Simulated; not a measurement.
## Convergence of CsI

```xyz
2
Lattice="4.5667 0.0000 0.0000 0.0000 4.5667 0.0000 0.0000 0.0000 4.5667" Properties=species:S:1:pos:R:3 pbc="T T T"
Cs    0.0000    0.0000    0.0000
I     2.2833    2.2833    2.2833
```

Atom numbers follow the list: Cs1, I2.

Conventional cell: a = 4.567 Å, b = 4.567 Å, c = 4.567 Å, α = 90.00°, β = 90.00°, γ = 90.00°. Around Cs (atom 1) lie 8 I at 3.95 Å. Around I (atom 2) lie 8 Cs at 3.95 Å.

The cell is COD entry 9008790, as deposited and not checked against the literature; nothing was relaxed.

No spin–orbit coupling, which matters for the heavy atoms here.

These are results of an electronic-structure code, DFT, PBE, all-electron LAPW, scalar-relativistic, not measurements.

Numerical set-up: a Γ-centred 7×7×7 k mesh, Fermi–Dirac smearing of 0.01 eV, basis error target 0.25 meV/atom, no spin polarisation. One setting is then changed at a time.

| basis error target (meV/atom) | free energy less the base's (meV/atom) | P (GPa) | gap on the mesh (eV) | cutoff chosen (eV) |
| --- | --- | --- | --- | --- |
| 0.25 (base) | 0.0 | 0.75 | 3.914 | 107 |
| 3 | 0.7 | 0.76 | 3.914 | 79 |
| 10 | 2.4 | 0.76 | 3.914 | 66 |
| 30 | 7.1 | 0.78 | 3.914 | 56 |
| 0.1 | 0.0 | 0.75 | 3.914 | 118 |

Run times: 5 timed runs behind this (inputs of 2 atoms) took 3.4 to 10 s of wall time each (median 4.5 s), on one thread of Intel Xeon 6975P-C (Granite Rapids) or Intel Xeon Platinum 8259CL (Skylake/Cascade Lake). The hosts were shared with other jobs. The program was a development build.
